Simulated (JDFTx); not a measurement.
TiPd:

```
Pd Ti
1.0
     3.18000    0.00000    0.00000
     0.00000    3.18000    0.00000
     0.00000    0.00000    3.18000
Pd Ti
1 1
Direct
  0.00000 0.00000 0.00000
  0.50000 0.50000 0.50000
```

```yaml
Program: JDFTx 1.7.0 (patched build)
Task: single point
Functional: PBEsol
Potentials_or_basis: PseudoDojo-SR-PBEsol-0.4.1-standard with smoothed tails
Cutoff: 1143 eV
Density_cutoff: 9143 eV
k_mesh: 8 × 8 × 8
Occupations: fermi-dirac, width 0.05 eV
Spin: no spin polarisation
```

On this cell: pressure -6.9 GPa; largest force zero by symmetry; band gap on the k mesh none (metal or under the smearing width).

The same run follows on a disturbed copy (atoms moved at random, drawn with an rms of 0.05 Å):

```
Pd Ti
1.0
     3.18000    0.00000    0.00000
     0.00000    3.18000    0.00000
     0.00000    0.00000    3.18000
Pd Ti
1 1
Direct
  0.98753 0.00347 0.00229
  0.51128 0.49984 0.50092
```

Task: What does the disturbed cell give?

Result: The energy (extrapolated to zero smearing) moves by +4.1 meV/atom; pressure -6.7 GPa; largest force 0.213 eV/Å; band gap on the k mesh none (metal or under the smearing width).

Forces on the atoms (eV/Å):
```
Pd   0.210 -0.032 -0.012
Ti  -0.209  0.032  0.012
```

Stress tensor (GPa, compression positive):
```
-6.77 -0.03 -0.01
-0.03 -6.62  0.00
-0.01  0.00 -6.62
```

Caveats: this set's palladium file may shift the pressure by some GPa.

Timing: of two timed runs behind this (PBEsol single point; inputs of 2 atoms), the shorter needed 95 s of wall time and the longer 13 min, on one thread of Intel Xeon at 2.7 GHz. Launch command: `jdftx -c 1 -i TiPd.in -o TiPd.out`. The hosts were shared, so the times are rough.
